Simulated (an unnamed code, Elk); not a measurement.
## Spin–orbit splittings in Sc

```xyz
2
Lattice="3.3088 0.0000 0.0000 -1.6544 2.8655 0.0000 0.0000 0.0000 5.2680" Properties=species:S:1:pos:R:3 pbc="T T T"
Sc    0.0000    1.9103    1.3170
Sc    1.6544    0.9552    3.9510
```

Atoms are numbered in the order listed.

The cell is COD entry 9011704, as deposited and not checked against the literature; nothing was relaxed.

Levels of theory: DFT, PBE, all-electron APW+lo, Dirac cores, scalar-relativistic bands (Elk 11.2.3 with local patches); DFT, PBE, all-electron APW+lo, Dirac cores, scalar-relativistic bands with second-variational spin-orbit coupling (Elk 11.2.3 with local patches).

Numerical set-up: a Γ-centred 10×10×6 k mesh, Fermi–Dirac smearing of 0.0816 eV, R·Kmax = 8 on the mean sphere radius, lmax = 10, no spin polarisation; the unnamed code's LAPW agrees with Elk's plain run of this crystal in finding no gap (where the two part, Elk's levels and gaps are left out).

Levels between -4 and 3 eV, each run counted from its own valence-band top where it has a gap, else its Fermi level. Scalar levels are listed once for both spins; with the coupling every spinor state is counted. Levels near the edges of the range can cross them.

Q: At Γ (0.000, 0.000, 0.000) the scalar-relativistic levels are -1.66, 0.42, 1.60 (×2), 1.72, 2.01 (×2), 2.37 (×2). What are they with spin–orbit coupling?

A: -1.66 (×2), 0.42 (×2), 1.59 (×2), 1.61 (×2), 1.72 (×2), 2.00 (×2), 2.02 (×2), 2.36 (×2), 2.37 (×2).

Q: At H (0.333, 0.333, 0.500) the scalar-relativistic levels are -0.39 (×2), -0.12 (×2), 0.25 (×2), 2.33 (×2). What are they with spin–orbit coupling?

A: -0.39 (×2), -0.38 (×2), -0.12 (×2), -0.12 (×2), 0.25 (×2), 0.26 (×2), 2.32 (×2), 2.34 (×2).

Wall time with 2 atoms in the input: unnamed code, 8.1 s, on one thread (processor not recorded). Time covers all that its run computed. The unnamed code was a development build.
